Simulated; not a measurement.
# AlRh: straining the crystal, a stretch of c alone

A series on AlRh: a stretch of c alone, -4.5 to +4.5 %; the rest of the cell is held and the atoms relax. Wanted: energy, stress and any gap along the series.

Method: DFT PBEsol, scalar-relativistic, plane waves, PAW.

2 further runs of the same task are left out: 2 set aside as unsound or not needed.

### 1 Starting point

The structure is cubic, space group Pm-3m (No. 221). Conventional cell: a = 2.972 Å, b = 2.972 Å, c = 2.972 Å, α = 90.00°, β = 90.00°, γ = 90.00°. Around Al (site symmetry m-3m) lie 8 Rh at 2.57 Å. Rh (site symmetry m-3m) is surrounded by 8 Al at 2.57 Å.

Structure file:

```cif
data_structure
_symmetry_space_group_name_H-M 'P 1'
_symmetry_Int_Tables_number 1
_cell_length_a 2.9717
_cell_length_b 2.9717
_cell_length_c 2.9717
_cell_angle_alpha 90.000
_cell_angle_beta 90.000
_cell_angle_gamma 90.000
_cell_volume 26.24
loop_
_atom_site_label
_atom_site_type_symbol
_atom_site_fract_x
_atom_site_fract_y
_atom_site_fract_z
_atom_site_occupancy
Al1 Al 0.00000 0.00000 0.00000 1
Rh1 Rh 0.50000 0.50000 0.50000 1
```

It goes back to an entry of the Materials Project, which need not be the stable form.

This cell was relaxed beforehand with the same method: volume 13.12 Å³/atom, gap on the mesh none (metal).

The unstrained cell comes from an earlier run at this level (2 atoms, E(σ→0) -6865.4721 eV, gap none (metal)).

### 2 Strain -1.5 %

The input, input.yaml:

```yaml
crystal:
  lattice:
    - [2.9717059225, 0.0, 0.0]
    - [0.0, 2.9717059225, 0.0]
    - [0.0, 0.0, 2.9271303337]
  atoms:
    - { symbol: Al, position: [0.0, 0.0, 0.0] }
    - { symbol: Rh, position: [0.5, 0.5, 0.5] }
basis:
  ecutwfc: 420
kpoints:
  mp_grid: { grid: [14, 14, 14] }
hamiltonian:
  xc: pbesol
scf:
  occupations: { method: gaussian, width: 0.1 }
output:
  forces: true
  stress: true
  eigenvalues: true
```

The log of the run (excerpt; [...] marks lines left out):

```text
Warning: RAYON_NUM_THREADS=1 ignored (pool sized by the plan → 1); use --threads N
[...]
Pseudopotentials: kind: paw
Pseudopotential: Al, paw, valence charge 3, recommended cutoff 420 eV (normal), Al.paw
Pseudopotential: Rh, paw, valence charge 17, recommended cutoff 420 eV (normal), Rh.paw
Functional definition: PBEsol
[...]
Crystal: 2 atoms, lattice volume = 25.850 Å³
Basis set: ecut = 420 eV, 485 PW (Γ), exchange–correlation on 40×40×40 points (8 copies of the dense FFT grid, shifted against one another)
Bands: 14, of which v1, the nominal top of the filled ones, is band 10 counted from 1 (9 counted from 0)
Symmetry: 16 space group operations
Space group: P4/mmm (ITA 123), of the structure as read, at distance tolerance 3.0e-5 Å
k-points: 288 of 2744
[...]
SCF iter   1: F=—  HF=-6865.469798 eV  |F-HF|=—  |Δ(HF+E_count)|=         —  Δρ=8.77e-3  dr2=2.01e-2  ethr=1.77e-3  ⟨swp⟩=4.8  Hψ=19659  notcnv=0
[...]
SCF iter   6: F=-6865.465824 eV  HF=-6865.465824 eV  |F-HF|=1.85e-10  |Δ(HF+E_count)|=   2.08e-9  Δρ=1.45e-6  dr2=2.62e-10  ethr=3.21e-11  ⟨swp⟩=2.0  Hψ=13334  notcnv=0
[...]
SCF converged after 6 iterations
Free energy (F): -6865.465824 eV
[...]
E sigma→0 (E₀):  -6865.465061 eV
Entropy (-TS):   -0.001526 eV (-0.763 meV/atom)
Fermi energy:    17.438404 eV
[...]
--- Forces (eV/Å), atoms counted from 1 ---
  atom   1  Al    -0.00000000    -0.00000000     0.00000000
  atom   2  Rh     0.00000000     0.00000000     0.00000000
[...]
--- Stress (GPa, compression-positive) ---
        2.171359       0.000000       0.000000
        0.000000       2.171359       0.000000
        0.000000       0.000000       5.740660
  P = ⅓ Tr σ = 3.3611 GPa (33.611 kbar)
--- Band table (eV; the first three rows and the last of 288) ---
  k-point 0: bands = ["-61.4051", "-29.3058", "-29.3058", "-29.2760", "6.4113", "12.2789", "12.2873", "15.6134", "15.7145", "15.7145", "22.3744", "22.3744", "22.8568", "27.0350"]
[...]
```

Run time: 3.8 s. Hardware: 1 thread of an Arm CPU, shared host; peak memory 0.36 GiB.

The cell is held at each strain. Atoms start from the nearest strain of the same sign that is done. Symmetry fixes all atoms here, so a single point is enough.

### 3 At +1.5 %

input.yaml: that of step 2 with these lines changed.

```diff
@@ -4,3 +4,3 @@
     - [0.0, 2.9717059225, 0.0]
-    - [0.0, 0.0, 2.9271303337]
+    - [0.0, 0.0, 3.0162815114]
   atoms:
```

The log of the run (excerpt; [...] marks lines left out):

```text
Warning: RAYON_NUM_THREADS=1 ignored (pool sized by the plan → 1); use --threads N
[...]
[... 4 set-up lines as earlier in the session ...]
[...]
Crystal: 2 atoms, lattice volume = 26.637 Å³
Basis set: ecut = 420 eV, 495 PW (Γ), exchange–correlation on 40×40×48 points (8 copies of the dense FFT grid, shifted against one another)
Bands: 14, of which v1, the nominal top of the filled ones, is band 10 counted from 1 (9 counted from 0)
[... 2 set-up lines as earlier in the session ...]
k-points: 288 of 2744
[...]
SCF iter   1: F=—  HF=-6865.470345 eV  |F-HF|=—  |Δ(HF+E_count)|=         —  Δρ=8.56e-3  dr2=2.01e-2  ethr=1.77e-3  ⟨swp⟩=4.8  Hψ=19481  notcnv=0
[...]
SCF iter   6: F=-6865.466542 eV  HF=-6865.466542 eV  |F-HF|=2.49e-10  |Δ(HF+E_count)|=   2.37e-9  Δρ=1.74e-6  dr2=3.70e-10  ethr=3.60e-11  ⟨swp⟩=1.5  Hψ=13318  notcnv=0
[...]
SCF converged after 6 iterations
Free energy (F): -6865.466542 eV
[...]
E sigma→0 (E₀):  -6865.465565 eV
Entropy (-TS):   -0.001954 eV (-0.977 meV/atom)
Fermi energy:    16.786004 eV
[...]
--- Forces (eV/Å), atoms counted from 1 ---
  atom   1  Al    -0.00000000    -0.00000000     0.00000000
  atom   2  Rh     0.00000000    -0.00000000     0.00000000
[...]
--- Stress (GPa, compression-positive) ---
       -2.117499       0.000000       0.000000
        0.000000      -2.117499       0.000000
        0.000000       0.000000      -4.824679
  P = ⅓ Tr σ = -3.0199 GPa (-30.199 kbar)
--- Band table (eV; the first three rows and the last of 288) ---
  k-point 0: bands = ["-61.9585", "-29.8664", "-29.8425", "-29.8425", "6.0065", "11.8622", "11.8686", "15.0767", "15.0767", "15.1675", "21.4942", "21.9550", "21.9550", "26.2883"]
[...]
```

It took 4 s on 1 thread of an Arm CPU, shared host; peak memory 0.36 GiB.

### 4 At -3.0 %

input.yaml: that of step 3 with these lines changed.

```diff
@@ -4,3 +4,3 @@
     - [0.0, 2.9717059225, 0.0]
-    - [0.0, 0.0, 3.0162815114]
+    - [0.0, 0.0, 2.8825547449]
   atoms:
```

The log of the run (excerpt; [...] marks lines left out):

```text
Warning: RAYON_NUM_THREADS=1 ignored (pool sized by the plan → 1); use --threads N
[...]
[... 4 set-up lines as earlier in the session ...]
[...]
Crystal: 2 atoms, lattice volume = 25.456 Å³
Basis set: ecut = 420 eV, 477 PW (Γ), exchange–correlation on 40×40×40 points (8 copies of the dense FFT grid, shifted against one another)
Bands: 14, of which v1, the nominal top of the filled ones, is band 10 counted from 1 (9 counted from 0)
[... 1 set-up line as earlier in the session ...]
Space group: P4/mmm (ITA 123), of the structure as read, at distance tolerance 2.9e-5 Å
k-points: 288 of 2744
[...]
SCF iter   1: F=—  HF=-6865.448085 eV  |F-HF|=—  |Δ(HF+E_count)|=         —  Δρ=9.24e-3  dr2=2.07e-2  ethr=1.77e-3  ⟨swp⟩=4.8  Hψ=19696  notcnv=0
[...]
SCF iter   6: F=-6865.443877 eV  HF=-6865.443877 eV  |F-HF|=1.36e-10  |Δ(HF+E_count)|=   1.39e-9  Δρ=1.57e-6  dr2=1.85e-10  ethr=4.69e-11  ⟨swp⟩=1.8  Hψ=13565  notcnv=0
[...]
SCF converged after 6 iterations
Free energy (F): -6865.443877 eV
[...]
E sigma→0 (E₀):  -6865.442879 eV
Entropy (-TS):   -0.001996 eV (-0.998 meV/atom)
Fermi energy:    17.759941 eV
[...]
--- Forces (eV/Å), atoms counted from 1 ---
  atom   1  Al    -0.00000000    -0.00000000     0.00000000
  atom   2  Rh     0.00000000     0.00000000     0.00000000
[...]
--- Stress (GPa, compression-positive) ---
        4.521903       0.000000       0.000000
        0.000000       4.521903       0.000000
        0.000000       0.000000      12.263775
  P = ⅓ Tr σ = 7.1025 GPa (71.025 kbar)
--- Band table (eV; the first three rows and the last of 288) ---
  k-point 0: bands = ["-61.1124", "-29.0227", "-29.0227", "-28.9603", "6.6230", "12.4928", "12.5082", "15.8463", "16.0573", "16.0573", "22.5930", "22.5930", "23.5815", "27.3798"]
[...]
```

It took 3.7 s on 1 thread of an Arm CPU, shared host; peak memory 0.36 GiB.

### 5 The cell strained by +3.0 %

input.yaml: that of step 4 with these lines changed.

```diff
@@ -4,3 +4,3 @@
     - [0.0, 2.9717059225, 0.0]
-    - [0.0, 0.0, 2.8825547449]
+    - [0.0, 0.0, 3.0608571002]
   atoms:
```

The log of the run (excerpt; [...] marks lines left out):

```text
Warning: RAYON_NUM_THREADS=1 ignored (pool sized by the plan → 1); use --threads N
[...]
[... 4 set-up lines as earlier in the session ...]
[...]
Crystal: 2 atoms, lattice volume = 27.031 Å³
Basis set: ecut = 420 eV, 511 PW (Γ), exchange–correlation on 40×40×48 points (8 copies of the dense FFT grid, shifted against one another)
Bands: 14, of which v1, the nominal top of the filled ones, is band 10 counted from 1 (9 counted from 0)
[... 2 set-up lines as earlier in the session ...]
k-points: 288 of 2744
[...]
SCF iter   1: F=—  HF=-6865.453681 eV  |F-HF|=—  |Δ(HF+E_count)|=         —  Δρ=8.41e-3  dr2=1.94e-2  ethr=1.77e-3  ⟨swp⟩=4.8  Hψ=19500  notcnv=0
[...]
SCF iter   6: F=-6865.450096 eV  HF=-6865.450096 eV  |F-HF|=3.58e-10  |Δ(HF+E_count)|=  8.66e-10  Δρ=1.86e-6  dr2=5.19e-10  ethr=1.84e-11  ⟨swp⟩=1.8  Hψ=12691  notcnv=0
[...]
SCF converged after 6 iterations
Free energy (F): -6865.450096 eV
[...]
E sigma→0 (E₀):  -6865.448463 eV
Entropy (-TS):   -0.003264 eV (-1.632 meV/atom)
Fermi energy:    16.438936 eV
[...]
--- Forces (eV/Å), atoms counted from 1 ---
  atom   1  Al    -0.00000000     0.00000000     0.00000000
  atom   2  Rh     0.00000000    -0.00000000     0.00000000
[...]
--- Stress (GPa, compression-positive) ---
       -4.382726       0.000000       0.000000
        0.000000      -4.382726       0.000000
        0.000000       0.000000      -8.361638
  P = ⅓ Tr σ = -5.7090 GPa (-57.090 kbar)
--- Band table (eV; the first three rows and the last of 288) ---
  k-point 0: bands = ["-62.2174", "-30.1334", "-30.0978", "-30.0978", "5.8126", "11.6635", "11.6688", "14.7834", "14.7834", "14.9520", "20.8530", "21.7535", "21.7535", "25.9107"]
[...]
```

Run time: 4 s. Hardware: 1 thread of an Arm CPU, shared host; peak memory 0.36 GiB.

### 6 Strain -4.5 %

input.yaml: that of step 5 with these lines changed.

```diff
@@ -4,3 +4,3 @@
     - [0.0, 2.9717059225, 0.0]
-    - [0.0, 0.0, 3.0608571002]
+    - [0.0, 0.0, 2.837979156]
   atoms:
```

The log of the run (excerpt; [...] marks lines left out):

```text
Warning: RAYON_NUM_THREADS=1 ignored (pool sized by the plan → 1); use --threads N
[...]
[... 4 set-up lines as earlier in the session ...]
[...]
Crystal: 2 atoms, lattice volume = 25.062 Å³
Basis set: ecut = 420 eV, 477 PW (Γ), exchange–correlation on 40×40×40 points (8 copies of the dense FFT grid, shifted against one another)
Bands: 14, of which v1, the nominal top of the filled ones, is band 10 counted from 1 (9 counted from 0)
[... 2 set-up lines as earlier in the session ...]
k-points: 288 of 2744
[...]
SCF iter   1: F=—  HF=-6865.409383 eV  |F-HF|=—  |Δ(HF+E_count)|=         —  Δρ=9.86e-3  dr2=2.16e-2  ethr=1.77e-3  ⟨swp⟩=4.9  Hψ=19731  notcnv=0
[...]
SCF iter   6: F=-6865.404867 eV  HF=-6865.404867 eV  |F-HF|=1.07e-10  |Δ(HF+E_count)|=  3.10e-10  Δρ=1.55e-6  dr2=1.50e-10  ethr=4.36e-11  ⟨swp⟩=1.7  Hψ=12557  notcnv=0
[...]
SCF converged after 6 iterations
Free energy (F): -6865.404867 eV
[...]
E sigma→0 (E₀):  -6865.403490 eV
Entropy (-TS):   -0.002754 eV (-1.377 meV/atom)
Fermi energy:    18.084261 eV
[...]
--- Forces (eV/Å), atoms counted from 1 ---
  atom   1  Al    -0.00000000     0.00000000     0.00000000
  atom   2  Rh     0.00000000    -0.00000000     0.00000000
[...]
--- Stress (GPa, compression-positive) ---
        7.087360       0.000000       0.000000
        0.000000       7.087360       0.000000
        0.000000       0.000000      19.634795
  P = ⅓ Tr σ = 11.2698 GPa (112.698 kbar)
--- Band table (eV; the first three rows and the last of 288) ---
  k-point 0: bands = ["-60.8078", "-28.7279", "-28.7279", "-28.6305", "6.8413", "12.7140", "12.7340", "16.0871", "16.4173", "16.4173", "22.8178", "22.8178", "24.3378", "27.7136"]
[...]
```

Run time: 3.7 s. Hardware: 1 thread of an Arm CPU, shared host; peak memory 0.35 GiB.

### 7 The cell strained by +4.5 %

input.yaml: that of step 6 with these lines changed.

```diff
@@ -4,3 +4,3 @@
     - [0.0, 2.9717059225, 0.0]
-    - [0.0, 0.0, 2.837979156]
+    - [0.0, 0.0, 3.105432689]
   atoms:
```

The log of the run (excerpt; [...] marks lines left out):

```text
Warning: RAYON_NUM_THREADS=1 ignored (pool sized by the plan → 1); use --threads N
[...]
[... 4 set-up lines as earlier in the session ...]
[...]
Crystal: 2 atoms, lattice volume = 27.424 Å³
Basis set: ecut = 420 eV, 527 PW (Γ), exchange–correlation on 40×40×48 points (8 copies of the dense FFT grid, shifted against one another)
Bands: 14, of which v1, the nominal top of the filled ones, is band 10 counted from 1 (9 counted from 0)
[... 2 set-up lines as earlier in the session ...]
k-points: 288 of 2744
[...]
SCF iter   1: F=—  HF=-6865.429219 eV  |F-HF|=—  |Δ(HF+E_count)|=         —  Δρ=7.90e-3  dr2=1.72e-2  ethr=1.77e-3  ⟨swp⟩=4.8  Hψ=19506  notcnv=0
[...]
SCF iter   6: F=-6865.426142 eV  HF=-6865.426142 eV  |F-HF|=1.36e-10  |Δ(HF+E_count)|=   3.52e-9  Δρ=1.95e-6  dr2=2.81e-10  ethr=6.05e-11  ⟨swp⟩=1.6  Hψ=13643  notcnv=0
[...]
SCF converged after 6 iterations
Free energy (F): -6865.426142 eV
[...]
E sigma→0 (E₀):  -6865.424104 eV
Entropy (-TS):   -0.004076 eV (-2.038 meV/atom)
Fermi energy:    16.091977 eV
[...]
--- Forces (eV/Å), atoms counted from 1 ---
  atom   1  Al    -0.00000000     0.00000000     0.00000000
  atom   2  Rh     0.00000000     0.00000000     0.00000000
[...]
--- Stress (GPa, compression-positive) ---
       -6.654212       0.000000       0.000000
        0.000000      -6.654212       0.000000
        0.000000       0.000000     -11.053024
  P = ⅓ Tr σ = -8.1205 GPa (-81.205 kbar)
--- Band table (eV; the first three rows and the last of 288) ---
  k-point 0: bands = ["-62.4634", "-30.3834", "-30.3421", "-30.3421", "5.6242", "11.4731", "11.4745", "14.5065", "14.5065", "14.7433", "20.2370", "21.5577", "21.5577", "25.5133"]
[...]
```

It took 4.1 s on 1 thread of an Arm CPU, shared host; peak memory 0.36 GiB.

### 8 The series

| strain (%) | ΔE (meV/atom) | a (Å) | b (Å) | c (Å) | σxx | σyy | σzz |
| --- | --- | --- | --- | --- | --- | --- | --- |
| -4.5 | 34.3 | 2.972 | 2.972 | 2.838 | 7.09 | 7.09 | 19.63 |
| -3.0 | 14.6 | 2.972 | 2.972 | 2.883 | 4.52 | 4.52 | 12.26 |
| -1.5 | 3.5 | 2.972 | 2.972 | 2.927 | 2.17 | 2.17 | 5.74 |
| +0.0 | 0.0 | 2.972 | 2.972 | 2.972 | 0.00 | 0.00 | 0.00 |
| +1.5 | 3.2 | 2.972 | 2.972 | 3.016 | -2.12 | -2.12 | -4.82 |
| +3.0 | 11.8 | 2.972 | 2.972 | 3.061 | -4.38 | -4.38 | -8.36 |
| +4.5 | 24.0 | 2.972 | 2.972 | 3.105 | -6.65 | -6.65 | -11.05 |

ΔE is over the unstrained cell. Stress in GPa, positive in compression, on the Cartesian axes of the input. 

### 9 Summary of results

```
                               quantity                    value
                    largest energy cost  34.3 meV/atom at -4.5 %
(1/V) d²E/dε² at zero strain, cubic fit                  350 GPa
```

What this shows: From the curvature follows the elastic constant along c at held a and b: 350 GPa. Compression by 4.5 % costs 34.3 meV/atom and stretching 24.0.
